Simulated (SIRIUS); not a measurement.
# AlAs (F-43m) in SIRIUS: equation of state

How stiff is AlAs in PBE, and what volume does it want? The cell is scaled to several volumes.

Everything below comes from runs of SIRIUS 7.10.0. Logs are shortened: lines on timing, memory, paths and dates and some standing lists are left out, and cuts for length are marked. The log counts tension as positive stress, the text compression.

### 1 Starting point

The structure is cubic, space group F-43m (No. 216). Conventional cell: a = 5.661 Å, b = 5.661 Å, c = 5.661 Å, α = 90.00°, β = 90.00°, γ = 90.00°. Around As (site symmetry -43m) lie 4 Al at 2.45 Å. Al (site symmetry -43m) has 4 As at 2.45 Å as nearest neighbours.

### 2 Single point, PBE, 21.31 Å³/atom (volume scaled by 0.94)

The input, sirius.json:

```json
{
  "control": {
    "processing_unit": "cpu",
    "verbosity": 2,
    "num_bands_to_print": 16,
    "print_forces": true,
    "print_stress": true
  },
  "parameters": {
    "electronic_structure_method": "pseudopotential",
    "xc_functionals": ["XC_GGA_X_PBE", "XC_GGA_C_PBE"],
    "gk_cutoff": 9.2,
    "pw_cutoff": 18.4,
    "ngridk": [8, 8, 8],
    "shiftk": [0, 0, 0],
    "smearing": "fermi_dirac",
    "smearing_width": 0.0018374661,
    "num_bands": 16,
    "num_mag_dims": 0,
    "num_dft_iter": 100,
    "energy_tol": 1e-08,
    "density_tol": 1e-06
  },
  "iterative_solver": {
    "type": "davidson",
    "min_tolerance": 1e-10
  },
  "mixer": {
    "type": "anderson",
    "beta": 0.7,
    "max_history": 8
  },
  "settings": {
    "tol_ne": 1e-10
  },
  "unit_cell": {
    "lattice_vectors": [
      [0.0, 5.239493434286, 5.239493434286],
      [5.239493434286, 0.0, 5.239493434286],
      [5.239493434286, 5.239493434286, 0.0]
    ],
    "atom_coordinate_units": "lattice",
    "atom_types": ["As", "Al"],
    "atom_files": {
      "Al": "Al.json",
      "As": "As.json"
    },
    "atoms": {
      "As": [
        [0.75, 0.75, 0.75]
      ],
      "Al": [
        [0.0, 0.0, 0.0]
      ]
    }
  }
}
```

Potentials or basis: PseudoDojo 0.4.1 PBE standard (scalar relativistic).

Command:

```
> upf_to_json Al.upf
> upf_to_json As.upf
> OMP_NUM_THREADS=1 sirius.scf --input=sirius.json --output=out.json --task=0
```

Log:

```text
[info] SIRIUS version : 7.10.0
[info] number of MPI ranks           : 1
[info] MPI grid                      : 1 1
[info] maximum number of OMP threads : 1
[fft] FFT context for density and potential
[fft] =====================================
[fft]   comm size                             : 1
[fft]   plane wave cutoff                     : 18.4
[fft]   grid size                             : 48 48 48   total : 110592
[fft]   grid limits                           : -23 24   -23 24   -23 24
[fft]   number of G-vectors within the cutoff : 15198
[fft]   local number of G-vectors             : 15198
[fft]   number of G-shells                    : 825
[fft] FFT context for coarse grid
[fft] =====================================
[fft]   comm size                             : 1
[fft]   plane wave cutoff                     : 18.4
[fft]   grid size                             : 48 48 48   total : 110592
[fft]   grid limits                           : -23 24   -23 24   -23 24
[fft]   number of G-vectors within the cutoff : 15198
[fft]   local number of G-vectors             : 15198
[fft]   number of G-shells                    : 825
[unit cell] lattice vectors
[unit cell]   a1 :       0.0000000000      5.2394934343      5.2394934343
[unit cell]   a2 :       5.2394934343      0.0000000000      5.2394934343
[unit cell]   a3 :       5.2394934343      5.2394934343      0.0000000000
[unit cell] reciprocal lattice vectors
[unit cell]   b1 :      -0.5995985476      0.5995985476      0.5995985476
[unit cell]   b2 :       0.5995985476     -0.5995985476      0.5995985476
[unit cell]   b3 :       0.5995985476      0.5995985476     -0.5995985476
[unit cell] unit cell volume :       287.67220160 [a.u.^3]
[unit cell] 1/sqrt(omega)    :         0.05895913
[unit cell] MT volume        :         0.00000000 ( 0.00%)
[unit cell] IT volume        :       287.67220160 (100.00%)
[unit cell] number of atom types : 2
[unit cell] type id : 0 symbol : As mt_radius :  13.570000 num_atoms : 1
[unit cell] type id : 1 symbol : Al mt_radius :  18.750000 num_atoms : 1
[unit cell] total number of atoms : 2
[unit cell] number of symmetry classes : 2
[unit cell] number of PAW atoms : 0
[unit cell] atom id  type id  class id             position                      vector_field
[unit cell] ------------------------------------------------------------------------------------------
[unit cell]      0        0        0      0.75000   0.75000   0.75000      0.00000   0.00000   0.00000
[unit cell]      1        1        1      0.00000   0.00000   0.00000      0.00000   0.00000   0.00000
[unit cell] atom id         position (Cartesian, a.u.)
[unit cell] ---------------------------------------------
[unit cell]      0       7.859240    7.859240    7.859240
[unit cell]      1       0.000000    0.000000    0.000000
[unit cell] class id : 0 atom id : 0
[unit cell] class id : 1 atom id : 1
[unit cell] minimum bond length:     4.537534
[unit cell] total number of pseudo wave-functions: 13
[sym] space group number   : 216
[sym] international symbol : F-43m
[sym] Hall symbol          : F -4 2 3
[sym] space group transformation matrix :
[sym]   0.0000  0.5000  0.5000
[sym]  -0.5000 -0.5000  0.0000
[sym]   0.5000  0.0000  0.5000
[sym] space group origin shift :
[sym]   0.0000  0.0000  0.0000
[sym] number of space group operations  : 24
[sym] number of magnetic group operations : 24
[sym] metric tensor error: 0.0000e+00
[sym] rotation matrix error: 1.0388e-17
[sym] symmetry operations
[... list of symmetry operations ...]
[atom type] label          : As
[atom type] --------------------------------------------------------------------------------
[atom type] symbol         : As
[atom type] name           :
[atom type] zn             : 15
[atom type] mass           : 0
[atom type] mt_radius      : 13.57
[atom type] num_mt_points  : 1358
[atom type] grid_origin    : 0
[atom type] grid_name      : external
[atom type] number of core electrons    : 0
[atom type] number of valence electrons : 15
[atom type] total number of radial functions : 6
[atom type] lmax of radial functions         : 2
[atom type] max. number of radial functions  : 2
[... 193 lines left out ...]
[find] Total energy                   :    -108.41658616 (Ha),    -216.83317231 (Ry)
[find] Free energy (E-TS)             :    -108.41658616 (Ha),    -216.83317231 (Ry)
[find] band gap (eV)                  :       1.32287835
[find] Efermi                         :       0.28935984
[find] iteration : 3, RMS : 1.023748869294e-04, energy difference : -7.673216738624e-05
[find] Hartree energy of density residual : 5.719329067006e-08
[find] | SCF iteration   4 out of 100|
[diagonalize] iterative solver tolerance (occupied, empty): 1.02375e-05 1.02375e-05
[... 83 lines left out ...]
[find] Free energy (E-TS)             :    -108.41659684 (Ha),    -216.83319367 (Ry)
[find] band gap (eV)                  :       1.32545153
[find] Efermi                         :       0.28943832
[find] iteration : 13, RMS : 9.007129001357e-09, energy difference : -6.522782314278e-12
[find] Hartree energy of density residual : 1.461908825844e-15
[find] | SCF iteration  14 out of 100|
[diagonalize] iterative solver tolerance (occupied, empty): 4.12874e-10 4.12874e-10
[diagonalize] average number of iterations: 1.65517
[find] Total energy                   :    -108.41659683 (Ha),    -216.83319367 (Ry)
[find] Free energy (E-TS)             :    -108.41659684 (Ha),    -216.83319367 (Ry)
[find] band gap (eV)                  :       1.32545131
[find] Efermi                         :       0.28943833
[find] iteration : 14, RMS : 4.454233481446e-09, energy difference : -2.131628207280e-12
[find] Hartree energy of density residual : 2.138115890372e-15
[find] bands are converged : true
[find] iterative solver converged : false
[find] +------------------------------+
[find] | SCF iteration  15 out of 100|
[find] +------------------------------+
[diagonalize] iterative solver tolerance (occupied, empty): 2.06437e-10 2.06437e-10
[diagonalize] average number of iterations: 2.17241
[diagonalize] Lowest band energies
[diagonalize] ik:    0   -1.002152   -1.002152   -1.002152   -1.001621   -1.001621   -0.184630    0.264833    0.264833    0.264833    0.358254    0.426655    0.426655    0.426655    0.601956    0.601956    0.604432
[diagonalize] ik:    1   -1.002150   -1.002145   -1.002145   -1.001620   -1.001620   -0.178563    0.211994    0.258551    0.258551    0.381485    0.437635    0.437635    0.445759    0.578193    0.578193    0.630354
[diagonalize] ik:    2   -1.002144   -1.002129   -1.002129   -1.001617   -1.001617   -0.161624    0.136174    0.246238    0.246238    0.370667    0.449879    0.449879    0.515929    0.574918    0.574918    0.618266
[diagonalize] ik:    3   -1.002139   -1.002114   -1.002114   -1.001614   -1.001614   -0.139360    0.075261    0.236468    0.236468    0.357174    0.443737    0.443737    0.555675    0.626619    0.626619    0.639391
[diagonalize] ik:    4   -1.002137   -1.002107   -1.002107   -1.001612   -1.001612   -0.127189    0.049834    0.232930    0.232930    0.352250    0.438698    0.438698    0.554195    0.695622    0.701195    0.701195
[diagonalize] ...
[diagonalize] ik:   24   -1.002167   -1.002087   -1.002073   -1.001638   -1.001591   -0.119384    0.082153    0.164554    0.184581    0.367652    0.404661    0.513034    0.601550    0.652200    0.689451    0.776510
[diagonalize] ik:   25   -1.002149   -1.002099   -1.002067   -1.001633   -1.001595   -0.107890    0.070490    0.138666    0.178093    0.383702    0.458472    0.496310    0.575591    0.612891    0.706953    0.760732
[diagonalize] ik:   26   -1.002133   -1.002113   -1.002074   -1.001626   -1.001601   -0.111948    0.075272    0.132898    0.190649    0.401761    0.464984    0.495770    0.560207    0.593752    0.642912    0.800327
[diagonalize] ik:   27   -1.002172   -1.002078   -1.002059   -1.001642   -1.001586   -0.104112    0.063504    0.158930    0.164819    0.355213    0.392615    0.575260    0.604319    0.669688    0.737795    0.742937
[diagonalize] ik:   28   -1.002136   -1.002114   -1.002059   -1.001632   -1.001596   -0.103390    0.071810    0.139213    0.153308    0.424755    0.482968    0.484188    0.490618    0.671026    0.737838    0.745020
[find] Charges and magnetic moments
[find] --------------------------------------------------------------------------------
[find] total charge          : 18.000000
[find] Energy
[find] --------------------------------------------------------------------------------
[find] valence_eval_sum               :      -9.31882901
[find] <rho|V^{XC}>                   :     -17.18612897
[find] <rho|E^{XC}>                   :     -24.88611003
[find] <mag|B^{XC}>                   :       0.00000000
[find] <rho|V^{H}>                    :      73.52623508
[find] one-electron contribution      :     -65.65893512 (Ha),    -131.31787023 (Ry)
[find] hartree contribution           :      36.76311754
[find] xc contribution                :     -24.88611003
[find] ewald contribution             :     -54.63466922
[find] PAW contribution               :       0.00000000
[find] smearing (-TS)                 :      -0.00000000
[find] SCF correction                 :      -0.00000001
[find] Total energy                   :    -108.41659683 (Ha),    -216.83319367 (Ry)
[find] Free energy (E-TS)             :    -108.41659684 (Ha),    -216.83319367 (Ry)
[find] band gap (eV)                  :       1.32545107
[find] Efermi                         :       0.28943834
[find] iteration : 15, RMS : 7.685063586022e-10, energy difference : 6.252776074689e-13
[find] Hartree energy of density residual : 1.056892114098e-16
[find] bands are converged : true
[find] iterative solver converged : true
[find] converged after 16 SCF iterations!
[find] Charges and magnetic moments
[find] --------------------------------------------------------------------------------
[find] total charge          : 18.000000
[find] Energy
[find] --------------------------------------------------------------------------------
[find] valence_eval_sum               :      -9.31882901
[find] <rho|V^{XC}>                   :     -17.18612897
[find] <rho|E^{XC}>                   :     -24.88611003
[find] <mag|B^{XC}>                   :       0.00000000
[find] <rho|V^{H}>                    :      73.52623508
[find] one-electron contribution      :     -65.65893512 (Ha),    -131.31787023 (Ry)
[find] hartree contribution           :      36.76311754
[find] xc contribution                :     -24.88611003
[find] ewald contribution             :     -54.63466922
[find] PAW contribution               :       0.00000000
[find] smearing (-TS)                 :      -0.00000000
[find] SCF correction                 :      -0.00000001
[find] Total energy                   :    -108.41659683 (Ha),    -216.83319367 (Ry)
[find] Free energy (E-TS)             :    -108.41659684 (Ha),    -216.83319367 (Ry)
[find] band gap (eV)                  :       1.32545107
[find] Efermi                         :       0.28943834
[ground_state] === stress tensor components [kbar] ===
[ground_state] === stress_kin ===
[ground_state] -52537.297899    0.000000    0.000000
[ground_state]     0.000000-52537.297899   -0.000000
[ground_state]     0.000000   -0.000000-52537.297899
[ground_state] === stress_har ===
[ground_state] -12532.877267    0.000000    0.000000
[ground_state]     0.000000-12532.877267   -0.000000
[ground_state]     0.000000   -0.000000-12532.877267
[ground_state] === stress_ewald ===
[ground_state] 18625.449897   -0.000000    0.000000
[ground_state]    -0.00000018625.449897    0.000000
[ground_state]     0.000000    0.00000018625.449897
[ground_state] === stress_vloc ===
[ground_state]  2694.178969   -0.000000    0.000000
[ground_state]    -0.000000 2694.178969    0.000000
[ground_state]     0.000000    0.000000 2694.178969
[ground_state] === stress_xc ===
[ground_state] -7571.895145    0.000000   -0.000000
[ground_state]     0.000000-7571.895145   -0.000000
[ground_state]    -0.000000   -0.000000-7571.895145
[ground_state] === stress_core ===
[ground_state] 13664.731179   -0.000000   -0.000000
[ground_state]    -0.00000013664.731179    0.000000
[ground_state]    -0.000000    0.00000013664.731179
[ground_state] === stress_nonloc ===
[ground_state] 37577.223935   -0.000000    0.000000
[ground_state]    -0.00000037577.223935    0.000000
[ground_state]     0.000000    0.00000037577.223935
[ground_state] === stress_us_nl ===
[ground_state] 37577.223935   -0.000000    0.000000
[ground_state]    -0.00000037577.223935    0.000000
[ground_state]     0.000000    0.00000037577.223935
[ground_state] === stress_total ===
[ground_state]   -80.486330    0.000000    0.000000
[ground_state]     0.000000  -80.486330    0.000000
[ground_state]     0.000000    0.000000  -80.486330
[ground_state] ==== total Forces in Ha/bohr =====
[ground_state] atom:    0, force:       0.0000000     -0.0000000      0.0000000
[ground_state] atom:    1, force:       0.0000000      0.0000000     -0.0000000
[ground_state] ==== ultrasoft contribution from Qij =====
[ground_state] atom:    0, force:       0.0000000      0.0000000      0.0000000
[ground_state] atom:    1, force:       0.0000000      0.0000000      0.0000000
[ground_state] ==== non-local contribution from Beta-projector =====
[ground_state] atom:    0, force:       0.0000000     -0.0000000      0.0000000
[ground_state] atom:    1, force:       0.0000000      0.0000000     -0.0000000
[ground_state] ==== contribution from local potential =====
[ground_state] atom:    0, force:       0.0000000      0.0000000      0.0000000
[ground_state] atom:    1, force:       0.0000000      0.0000000      0.0000000
[ground_state] ==== contribution from core density =====
[ground_state] atom:    0, force:      -0.0000000     -0.0000000      0.0000000
[ground_state] atom:    1, force:       0.0000000     -0.0000000      0.0000000
[ground_state] ==== Ewald forces from ions =====
[ground_state] atom:    0, force:       0.0000000      0.0000000      0.0000000
[ground_state] atom:    1, force:       0.0000000     -0.0000000      0.0000000
[~DFT_ground_state] local op. applied: 16286
[~DFT_ground_state] evp. work count: 3937.37
[~DFT_ground_state] number of iterative solver steps: 1483
```

It took 51 s on 1 thread of Arm Neoverse V1, shared host; peak memory 0.36 GiB.

Results:

```yaml
Free_energy: -2950.1659 eV
Pressure: 8.0 GPa
Band_gap_on_the_k_mesh: 1.33 eV
```

### 3 Single point, PBE, 21.77 Å³/atom (volume scaled by 0.96)

sirius.json: that of step 2 with these lines changed.

```diff
@@ -37,5 +37,5 @@
     "lattice_vectors": [
-      [0.0, 5.239493434286, 5.239493434286],
-      [5.239493434286, 0.0, 5.239493434286],
-      [5.239493434286, 5.239493434286, 0.0]
+      [0.0, 5.276392491157, 5.276392491157],
+      [5.276392491157, 0.0, 5.276392491157],
+      [5.276392491157, 5.276392491157, 0.0]
     ],
```

Potentials or basis: PseudoDojo 0.4.1 PBE standard (scalar relativistic).

Command:

```
> upf_to_json Al.upf
> upf_to_json As.upf
> OMP_NUM_THREADS=1 sirius.scf --input=sirius.json --output=out.json --task=0
```

Run time: 51 s. Hardware: 1 thread of Arm Neoverse V1, shared host; peak memory 0.37 GiB.

Results (log left out):

| Property | Result |
| --- | --- |
| Free energy | -2950.2057 eV |
| Pressure | 6.0 GPa |
| Band gap on the k mesh | 1.37 eV |

### 4 Single point, PBE, 22.22 Å³/atom (volume scaled by 0.98)

sirius.json: that of step 3 with these lines changed.

```diff
@@ -37,5 +37,5 @@
     "lattice_vectors": [
-      [0.0, 5.276392491157, 5.276392491157],
-      [5.276392491157, 0.0, 5.276392491157],
-      [5.276392491157, 5.276392491157, 0.0]
+      [0.0, 5.312782554832, 5.312782554832],
+      [5.312782554832, 0.0, 5.312782554832],
+      [5.312782554832, 5.312782554832, 0.0]
     ],
```

Command:

```
> upf_to_json Al.upf
> upf_to_json As.upf
> OMP_NUM_THREADS=1 sirius.scf --input=sirius.json --output=out.json --task=0
```

It took 55 s on 1 thread of Arm Neoverse V1, shared host; peak memory 0.37 GiB.

Results (log left out):

* Free energy: -2950.2346 eV
* Pressure: 4.2 GPa
* Band gap on the k mesh: 1.40 eV

### 5 Single point, PBE, 23.13 Å³/atom (volume scaled by 1.02)

sirius.json: that of step 4 with these lines changed.

```diff
@@ -37,5 +37,5 @@
     "lattice_vectors": [
-      [0.0, 5.312782554832, 5.312782554832],
-      [5.312782554832, 0.0, 5.312782554832],
-      [5.312782554832, 5.312782554832, 0.0]
+      [0.0, 5.384103582689, 5.384103582689],
+      [5.384103582689, 0.0, 5.384103582689],
+      [5.384103582689, 5.384103582689, 0.0]
     ],
```

Command:

```
> upf_to_json Al.upf
> upf_to_json As.upf
> OMP_NUM_THREADS=1 sirius.scf --input=sirius.json --output=out.json --task=0
```

Wall time 56 s (1 thread of Arm Neoverse V1, shared host); peak memory 0.38 GiB.

It converged, with:

```yaml
Free_energy: -2950.2640 eV
Pressure: 1.1 GPa
Band_gap_on_the_k_mesh: 1.47 eV
```

### 6 Single point, PBE, 23.58 Å³/atom (volume scaled by 1.04)

sirius.json: that of step 5 with these lines changed.

```diff
@@ -37,5 +37,5 @@
     "lattice_vectors": [
-      [0.0, 5.384103582689, 5.384103582689],
-      [5.384103582689, 0.0, 5.384103582689],
-      [5.384103582689, 5.384103582689, 0.0]
+      [0.0, 5.419066274049, 5.419066274049],
+      [5.419066274049, 0.0, 5.419066274049],
+      [5.419066274049, 5.419066274049, 0.0]
     ],
```

Potentials or basis: PseudoDojo 0.4.1 PBE standard (scalar relativistic).

Command:

```
> upf_to_json Al.upf
> upf_to_json As.upf
> OMP_NUM_THREADS=1 sirius.scf --input=sirius.json --output=out.json --task=0
```

It took 59 s on 1 thread of Arm Neoverse V1, shared host; peak memory 0.37 GiB.

It converged, with:

| Item | Value |
| --- | --- |
| Free energy | -2950.2663 eV |
| Pressure | -0.3 GPa |
| Band gap on the k mesh | 1.50 eV |

### 7 Single point, PBE, 24.04 Å³/atom (volume scaled by 1.06)

sirius.json: that of step 6 with these lines changed.

```diff
@@ -37,5 +37,5 @@
     "lattice_vectors": [
-      [0.0, 5.419066274049, 5.419066274049],
-      [5.419066274049, 0.0, 5.419066274049],
-      [5.419066274049, 5.419066274049, 0.0]
+      [0.0, 5.453583550349, 5.453583550349],
+      [5.453583550349, 0.0, 5.453583550349],
+      [5.453583550349, 5.453583550349, 0.0]
     ],
```

Command:

```
> upf_to_json Al.upf
> upf_to_json As.upf
> OMP_NUM_THREADS=1 sirius.scf --input=sirius.json --output=out.json --task=0
```

Run time: 59 s. Hardware: 1 thread of Arm Neoverse V1, shared host; peak memory 0.39 GiB.

The run converged. Its results:

```
Free energy            : -2950.2614 eV
Pressure               : -1.5 GPa
Band gap on the k mesh : 1.53 eV
```

### 8 Equation of state, PBE

This step only gathers the single runs of the series.

What came out:

```
Equilibrium volume                      : 23.49 Å³/atom
Bulk modulus                            : 67 GPa
Pressure derivative of the bulk modulus : 4.2
```

Energy against volume, from the lowest point:
```tsv
volume (Å³/atom)	energy (meV/atom)
21.314	50.20
21.768	30.31
22.221	15.85
22.675	6.29
23.128	1.15
23.582	0.00
24.035	2.45
```
